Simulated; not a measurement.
TaP:

```
Ta P
1.0
    -1.66250    1.66250    5.70070
     1.66250   -1.66250    5.70070
     1.66250    1.66250   -5.70070
Ta P
2 2
Cartesian
  0.0000 0.0000 8.5463
  1.6625 0.0000 5.6960
  0.0000 0.0000 1.8974
  0.0000 1.6625 4.7477
```

The cell is a database's computed one.

A run of the program on this cell left the log below. Logs are shortened: lines on timing, memory, paths and dates and some standing lists are left out, and cuts for length are marked.

```text
Warning: RAYON_NUM_THREADS=2 ignored (pool sized by the plan → 2); use --threads N
Engine: dft, x86_64-unknown-linux-gnu
Pseudopotentials: kind: paw
Pseudopotential: Ta, paw, valence charge 13, recommended cutoff 420 eV (normal), Ta.paw
Pseudopotential: P, paw, valence charge 5, recommended cutoff 420 eV (normal), P.paw
Functional definition: PBE
  parameter kappa = 0.804
  parameter beta = 0.06672455060314922
  exchange = pbe_x(kappa = kappa, mu = beta*pi^2/3)
  correlation = pbe_c(beta = beta)
Crystal: 4 atoms, lattice volume = 63.025 Å³
Basis set: ecut = 420 eV, 1215 PW (Γ), exchange–correlation on 90×90×90 points (8 copies of the dense FFT grid, shifted against one another)
Bands: 22, of which v1, the nominal top of the filled ones, is band 18 counted from 1 (17 counted from 0)
Symmetry: 8 space group operations
Space group: I41md (ITA 109), of the structure as read, at distance tolerance 4.0e-5 Å
k-points: 59 of 512 (time reversal used)
Non-local potential: Ta, projectors of the file, l = 0: 3, l = 1: 2, l = 2: 2, l = 3: 1
Non-local potential: P, projectors of the file, l = 0: 2, l = 1: 2, l = 2: 2
PAW form: soft (Blöchl's): semilocal exchange-correlation on the pseudo side does not see the compensation charge
PAW one-centre angular grid: Ta, 590 points (default); XC on 64 Gauss nodes
PAW one-centre angular grid: P, 110 points (default); XC on 64 Gauss nodes
Initial density: superposition of atomic densities (neutral atoms: chi_scale 0, normalization atom), corrected by the library's trained network
Initial wavefunctions: pseudopotential atomic-orbital guess
Functional: x = pbe(κ = 0.804, μ = 0.2195149727645171), c = pbe(β = 0.06672455060314922)
SCF iter   1: F=—  HF=-21379.700495 eV  |F-HF|=—  |Δ(HF+E_count)|=         —  Δρ=8.13e-3  dr2=3.60e-2  ethr=1.77e-3  ⟨swp⟩=5.9  Hψ=6599  notcnv=0
preconditioner: auto → Kerker (q_TF=auto, 2.485 Å⁻¹)  [metal: Δε(μ)=0.023 eV  Ē_g=7.235 eV  σ=0.050 eV  W_gap=0.11  n_scr=12 (ndim 8)  ℏωp=20.9 eV  f_vac=0.000  D(μ)=0.75/eV (n_scr^D=2)]
SCF iter   2: F=—  HF=-21379.696755 eV  |F-HF|=—  |Δ(HF+E_count)|=   3.74e-3  Δρ=4.32e-3  dr2=7.93e-3  ethr=1.00e-4  ⟨swp⟩=1.1  Hψ=1787  notcnv=0
[... 409 lines left out ...]
  strains applied: 11, 33, 23, 12; error gains: componentwise 1.00 (the most a stress slope's error grows in a printed constant), spectral 1.41 (1 for all six strains in a standard setting)
  reference relaxed by the batch: 3 steps; max|allowed force component| 1.41e-2 eV/Å at the deck's positions, 2.55e-6 at the last accepted step, 2.54e-6 by the solve of record
  largest displacement 5.5e-4 Å; the constants are those of the deck's cell at these positions:
  atoms:
    - { symbol: Ta, position: [0.7495365596970944, 0.7495365596970944, 6.2923078759463755e-34] }
    - { symbol: Ta, position: [0.4995365596970945, 0.9995365596970945, 0.49999999999999994] }
    - { symbol: P, position: [0.1664654303029054, 0.1664654303029054, 5.649727711700144e-34] }
    - { symbol: P, position: [0.9164654303029053, 0.41646543030290545, 0.49999999999999994] }
  C = ∂σ_k/∂η_j (tension-positive GPa; Voigt order 11 22 33 23 13 12):
       355.440    177.944    140.331      0.000      0.000      0.000
       177.944    355.440    140.331      0.000      0.000      0.000
       139.957    139.957    296.403      0.000      0.000      0.000
         0.000      0.000      0.000    110.452      0.000      0.000
         0.000      0.000      0.000      0.000    110.452     -0.000
         0.000      0.000      0.000      0.000      0.000    202.998
  reference stress σ⁰ (GPa):     -1.881     -1.881     -1.505      0.000      0.000     -0.000
  C* (energy form; C + prestress term) asymmetry max|C*_kj − C*_jk| = 1.994e-3 GPa — a small one proves nothing (zero by symmetry where the batch's group is 432, −43m or m−3m); a large one is finite-difference/SCF noise where every solve meets its electron count
  moduli (Voigt/Reuss/Hill, GPa): K = 213.75/210.07/211.91   G = 121.38/110.88/116.13   E = 294.58   ν = 0.268
  mechanically stable: yes (min eigenvalue of sym C = 110.45 GPa)
  the stresses are not corrected for the forces that the relaxations left standing (`elastic.f_tol`)
  strain η (Voigt 11):  stress-route row diagonal C_11 = 355.44 GPa, energy-path curvature d²(F+E_count+ΔE)/dδ²/Ω₀ = 355.42 GPa
         δ    σ_11 (GPa)             F (eV)   n_scf  n_hpsi   n_pw
    -2.000e-3      -2.5957      -21379.6949725       6   31607   1272   relax 5 steps, max|allowed force component| 3.00e-6 eV/Å
     2.000e-3      -1.1739      -21379.6979353       4   26304   1272   relax 3 steps, max|allowed force component| 1.35e-5 eV/Å
  strain η (Voigt 33):  stress-route row diagonal C_33 = 296.40 GPa, energy-path curvature d²(F+E_count+ΔE)/dδ²/Ω₀ = 296.37 GPa
         δ    σ_33 (GPa)             F (eV)   n_scf  n_hpsi   n_pw
    -2.000e-3      -2.1021      -21379.6953173       2   12298   1272   relax 3 steps, max|allowed force component| 1.20e-7 eV/Å
     2.000e-3      -0.9165      -21379.6976872       2   12249   1272   relax 3 steps, max|allowed force component| 1.29e-7 eV/Å
  strain η (Voigt 23):  stress-route row diagonal C_44 = 110.45 GPa, energy-path curvature d²(F+E_count+ΔE)/dδ²/Ω₀ = 111.30 GPa
         δ    σ_23 (GPa)             F (eV)   n_scf  n_hpsi   n_pw
    -2.000e-3      -0.2209      -21379.6966477       4   41797   1272   relax 5 steps, max|allowed force component| 6.33e-6 eV/Å
     2.000e-3       0.2209      -21379.6966477       4   41392   1272   relax 4 steps, max|allowed force component| 3.53e-5 eV/Å
  strain η (Voigt 12):  stress-route row diagonal C_66 = 203.00 GPa, energy-path curvature d²(F+E_count+ΔE)/dδ²/Ω₀ = 203.90 GPa
         δ    σ_12 (GPa)             F (eV)   n_scf  n_hpsi   n_pw
    -2.000e-3      -0.4060      -21379.6965703       2   19757   1272   relax 2 steps, max|allowed force component| 1.62e-8 eV/Å
     2.000e-3       0.4060      -21379.6965703       2   19791   1272   relax 2 steps, max|allowed force component| 2.09e-5 eV/Å
```

Problem. Write the input and the command behind it.

Solution. Elastic constants with PBE, no spin polarisation. The files as run (others can give the same):

input.yaml
```yaml
crystal:
  lattice:
    - [-1.6624996, 1.6624996, 5.70069652]
    - [1.6624996, -1.6624996, 5.70069652]
    - [1.6624996, 1.6624996, -5.70069652]
  atoms:
    - { symbol: Ta, position: [0.74958442, 0.74958442, 0.0] }
    - { symbol: Ta, position: [0.49958442, 0.99958442, 0.5] }
    - { symbol: P, position: [0.16641757, 0.16641757, 0.0] }
    - { symbol: P, position: [0.91641757, 0.41641757, 0.5] }
hamiltonian:
  xc: pbe
  pseudopotentials: { kind: paw }
kpoints:
  mp_grid: { grid: [8, 8, 8] }
scf:
  occupations: { method: fermi_dirac, width: 0.05 }
output:
  forces: true
  stress: true
elastic:
  mode: relaxed_ion
  stencil: two_point
```

Potentials or basis: built-in PAW.
Run with:
```console
$ dft run input.yaml --threads 2 --pin off --max-ram 5632MiB --backend cpu --events-out ev --progress --plain --runs-dir out
```

Caveat: elastic constants of metals need much finer meshes, so these are rough.

The PBE elastic-constant run behind this (4 atoms in its input) took 81 s of wall time on 2 threads of AMD EPYC 9R45 (Zen 5), with a peak memory of 0.65 GiB. The host was shared, and the program was a development build.
